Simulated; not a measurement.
Input and command of a calculation (plane waves; scalar-relativistic PAW potentials unless the input names others):

```yaml
crystal:
  lattice:
    - [2.0029480534, 3.4692077933, 0.0]
    - [-6.529e-06, 3.7695e-06, 6.6242596806]
    - [6.0087298193, -3.4691417788, -7.9908e-06]
  atoms:
    - { symbol: Zn, position: [0.5, -0.0005462542, 0.8333388347] }
    - { symbol: Zn, position: [1.0, -0.0005462542, 0.3333388347] }
    - { symbol: Cd, position: [0.5, 0.5051813104, 0.1666634939] }
    - { symbol: Cd, position: [1.0, 0.5051813104, 0.6666634939] }
    - { symbol: S, position: [0.5, 0.3543537335, 0.8333283663] }
    - { symbol: S, position: [1.0, 0.3543537335, 0.3333283663] }
    - { symbol: S, position: [0.5, 0.8910112103, 0.166669305] }
    - { symbol: S, position: [1.0, 0.8910112103, 0.666669305] }
basis:
  ecutwfc: 420
kpoints:
  mp_grid: { grid: [1, 1, 1] }
hamiltonian:
  xc: pbe
scf:
  occupations: { method: gaussian, width: 0.02 }
  max_iter: 80
output:
  forces: true
  eigenvalues: true
  stress: true
```

```bash
dft run input.yaml --threads 1 --pin off --max-ram 2560MiB --backend cpu --events-out ev --progress --plain --runs-dir out
```

Abridged log:
```
Basis set: ecut = 420 eV, 3609 PW (Γ), exchange–correlation on 54×90×96 points (8 copies of the dense FFT grid, shifted against one another)
Bands: 53, of which v1, the nominal top of the filled ones, is band 44 counted from 1 (43 counted from 0)
Symmetry: 4 space group operations
k-points: 1
SCF iter   1: F=—  HF=-26752.675599 eV  |F-HF|=—  |Δ(HF+E_count)|=         —  Δρ=2.29e-2  dr2=1.27e0  ethr=1.77e-3  ⟨swp⟩=8.0  Hψ=211  notcnv=0
SCF iter   2: F=—  HF=-26752.377703 eV  |F-HF|=—  |Δ(HF+E_count)|=   2.98e-1  Δρ=1.16e-2  dr2=2.92e-1  ethr=1.44e-3  ⟨swp⟩=2.0  Hψ=70  notcnv=0  defer=4
SCF iter   3: F=—  HF=-26752.341471 eV  |F-HF|=—  |Δ(HF+E_count)|=   3.62e-2  Δρ=2.60e-3  dr2=1.38e-2  ethr=3.32e-4  ⟨swp⟩=2.0  Hψ=89  notcnv=0  defer=2
automatic band count: iteration 3 solves 51 bands in place of 53: the levels show a gap, and the empty bands left out lie too high to hold charge; the band table lists the bands solved (type scf.n_extra_bands for more)
SCF iter   4: F=—  HF=-26752.350976 eV  |F-HF|=—  |Δ(HF+E_count)|=   9.51e-3  Δρ=1.01e-3  dr2=1.64e-3  ethr=1.57e-5  ⟨swp⟩=2.0  Hψ=100  notcnv=0  defer=2
SCF iter   5: F=—  HF=-26752.351666 eV  |F-HF|=—  |Δ(HF+E_count)|=   6.90e-4  Δρ=6.43e-4  dr2=6.21e-4  ethr=1.87e-6  ⟨swp⟩=2.0  Hψ=86  notcnv=0  defer=2
SCF iter   6: F=—  HF=-26752.351572 eV  |F-HF|=—  |Δ(HF+E_count)|=   9.47e-5  Δρ=1.94e-4  dr2=7.51e-5  ethr=7.06e-7  ⟨swp⟩=2.0  Hψ=70  notcnv=0  defer=2
SCF iter   7: F=—  HF=-26752.351843 eV  |F-HF|=—  |Δ(HF+E_count)|=   2.71e-4  Δρ=5.47e-5  dr2=9.17e-6  ethr=8.54e-8  ⟨swp⟩=2.0  Hψ=83  notcnv=0  defer=2
SCF iter   8: F=—  HF=-26752.351857 eV  |F-HF|=—  |Δ(HF+E_count)|=   1.38e-5  Δρ=2.06e-5  dr2=1.19e-6  ethr=1.04e-8  ⟨swp⟩=2.0  Hψ=85  notcnv=0  defer=2
SCF iter   9: F=-26752.351859 eV  HF=-26752.351859 eV  |F-HF|=8.29e-8  |Δ(HF+E_count)|=   2.16e-6  Δρ=5.21e-6  dr2=7.49e-8  ethr=1.14e-10  ⟨swp⟩=9.0  Hψ=219  notcnv=0
SCF 1 converged in 9 iterations: F = -26752.351859 eV  dr2 = 7.49e-8
SCF converged after 9 iterations
Free energy (F): -26752.351859 eV
Harris-Foulkes:  -26752.351859 eV  (|F-HF|=8.29e-8)
Internal energy: -26752.351859 eV  (E = F + TS)
E sigma→0 (E₀):  -26752.351859 eV
Fermi energy:    7.036829 eV
--- Forces (eV/Å), atoms counted from 1 ---
  atom   1  Zn     0.75800963    -0.43763707     0.60458258
  atom   2  Zn     0.75800963    -0.43763707     0.60458258
  atom   3  Cd    -0.94700008     0.54675075     1.01806787
  atom   4  Cd    -0.94700008     0.54675075     1.01806787
  atom   5  S      1.24881428    -0.72100326    -1.40686812
  atom   6  S      1.24881428    -0.72100326    -1.40686812
  atom   7  S     -1.05985255     0.61190616    -0.21586452
  atom   8  S     -1.05985255     0.61190616    -0.21586452
--- Stress (GPa, compression-positive) ---
        9.914498       2.990878      -0.803104
        2.990878      13.368067       0.463672
       -0.803104       0.463672      -1.131455
  P = ⅓ Tr σ = 7.3837 GPa (73.837 kbar)
```

Problem. What is wrong with this input?

Solution. The fault is one k-point for a small cell (kpoints.mp_grid.grid: [8, 4, 4] → [1, 1, 1], the first being the value of the sound run). Setting it back cures it. The run converged all the same, with an energy at zero smearing 1.1 eV/atom above the reference's, pressure 7.38 GPa, largest force 2.015 eV/Å, gap on the mesh 1.04 eV, so convergence alone doesn't show that an input is right. A reference run on usual settings, whose relaxation ended at this geometry, converged, and the end of its own relaxation has pressure 0.00 GPa, largest force 0.004 eV/Å, gap on the mesh 1.32 eV.

It took 1.5 s on 1 thread of Arm Neoverse V1, with other jobs on the host, peak memory 0.32 GiB.